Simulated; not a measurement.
Pb: changes ranked by their effect on the pressure

```yaml
crystal:
  lattice:
    - [3.48000, 0.00000, 0.00000]
    - [-1.74000, 3.01377, 0.00000]
    - [0.00000, 0.00000, 5.59000]
  atoms:
    - { symbol: Pb, position: [0.33333, 0.66667, 0.25000] }
    - { symbol: Pb, position: [0.66667, 0.33333, 0.75000] }
```

Atom numbers follow the list: Pb1, Pb2.

The cell is COD entry 1537623, as deposited and not checked against the literature; nothing was relaxed.

Method: DFT, PBE, all-electron LAPW, scalar-relativistic.

Settings: a Γ-centred 14×14×8 k mesh, Fermi–Dirac smearing of 0.08 eV, basis error target 0.5 meV/atom, no spin polarisation.

Spin–orbit coupling is off unless a change turns it on.

In this reference run the pressure is 4.1 GPa (positive in compression). Each change below is made alone, on the same k mesh, with fractional coordinates held unless an atom is moved; x, y and z are the Cartesian axes.

Question: Order the changes by the shift of the pressure, most negative first.
A. functional r2scan
B. functional lda
C. functional pbesol
D. no relativity
E. atom 2 (Pb) moved by (0.2000, 0.0000, 0.0000) Å
F. volume scaled by 0.98

Answer: B (-4.7 GPa), C (-3.1 GPa), A (-1.2 GPa), E (+0.1 GPa), F (+1.2 GPa), D (+2.1 GPa).

Cost: 7 timed runs behind this (inputs of 2 atoms) needed 27 s to 3.3 min of wall time each (median 48 s), on one thread of Arm Neoverse V1 (where recorded). Launch command of the longest: `dft run input.yaml --threads 1 --pin off --max-ram 2048MiB --backend cpu --events-out ev --progress --plain --runs-dir out`. Some hosts were shared, so the times are rough. The program was a development build.
